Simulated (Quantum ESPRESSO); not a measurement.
SiC (Moissanite 3C), 2 atoms in the cell. The structure is cubic, space group F-43m (No. 216). Conventional cell: a = 4.358 Å, b = 4.358 Å, c = 4.358 Å, α = 90.00°, β = 90.00°, γ = 90.00°. Si (site symmetry -43m) has 4 C at 1.89 Å as nearest neighbours. C (site symmetry -43m) has 4 Si at 1.89 Å as nearest neighbours. 

* Program: Quantum ESPRESSO 7.5
* Task: phonons
* Functional: PBEsol
* Potentials or basis: PseudoDojo 0.4.1 SR PBEsol standard
* Cutoff: 1116 eV
* Density cutoff: 4463 eV
* k mesh: 6 × 6 × 6, shifted
* Occupations: fermi-dirac, width 0.05 eV
* Spin: no spin polarisation
* Mixing beta: 0.5
* Most SCF iterations: 120
* SCF threshold: 4e-10 Ry

Potentials or basis: PseudoDojo 0.4.1 SR PBEsol standard.

Launch:

```bash
$ OMP_NUM_THREADS=1 pw.x -in pw.in > pw.out
$ OMP_NUM_THREADS=1 pw.x -in relax.in > relax.out
$ OMP_NUM_THREADS=1 pw.x -in scf2.in > scf2.out
$ OMP_NUM_THREADS=1 ph.x -in ph.in > ph.out
$ OMP_NUM_THREADS=1 dynmat.x -in dynmat.in > dynmat.out
$ OMP_NUM_THREADS=1 dynmat.x -in dynmat_lo.in > dynmat_lo.out
```

Hardware: 1 thread of Intel(R) Xeon(R) 6975P-C (Granite Rapids), with other jobs on the host.

How long does it take, and how much memory?

Run time: 52 s on 1 thread of Intel(R) Xeon(R) 6975P-C (Granite Rapids), on a shared host, peak memory 0.06 GiB. Counts: scf iterations 39, k pools 1, bands 9, ion steps 3, k points 28, g dense 14067.
